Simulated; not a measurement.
A relaxed cell of Zr₃O is given with its symmetry left out. The cell was found from a structure generator's guess, not taken from experiment.

Level of theory: DFT PBE, scalar-relativistic, plane waves, PAW. Cutoff 420 eV, Γ-centred mesh, Gaussian smearing, no spin polarisation.

```
Zr O
1.0
     4.81704    0.00000    0.00000
    -2.40852    4.17168    0.00000
     0.00000    0.00000    4.05280
Zr O
3 1
Cartesian
  0.0000 2.7811 2.0264
  2.4085 1.3906 2.0264
  0.0000 0.0000 0.0000
  0.0000 0.0000 2.0264
```

Formation energies are uncorrected and refer to the elements' standard structures at the same level (O₂ as a molecule).

(1) Find its symmetry and describe it.

(2) What is its formation energy per atom?

(3) Is it a metal?

Answers

(1) P6/mmm (No. 191). Conventional cell: a = 4.817 Å, c = 4.053 Å. Zr on a site of symmetry -6m2 is surrounded by 3 O at 2.78 Å, 3 Zr at 2.78 Å and 6 Zr at 3.44 Å; around Zr on a site of symmetry 6/mmm lie 2 O at 2.03 Å and 12 Zr at 3.44 Å; O is surrounded by 2 Zr at 2.03 Å and 6 Zr at 2.78 Å.

(2) −0.40 eV/atom.

(3) Yes, bands cross the Fermi level on the 12×12×12 mesh.

The last run used a 12×12×12 mesh for its 4-atom cell and Gaussian smearing of 0.10 eV. Symmetry constrained the relaxation, so the result can be a saddle point. Another cell of Zr3O relaxed alike, in P6_322 (a cell as deposited in COD), lies 0.99 eV/atom lower, so this cell isn't the stable form at this level.

Wall time of the runs, where recorded: PBE single point (2 runs, 4 atoms), 2.2 to 11 s each; PBE cell relaxation (3 runs, 4 to 8 atoms), 19 s to 4.5 min each. They ran on one thread of Arm Neoverse V2. The times give a sense of scale, and aren't a controlled comparison. The hosts were shared, so the times are rough. The program was a development build.
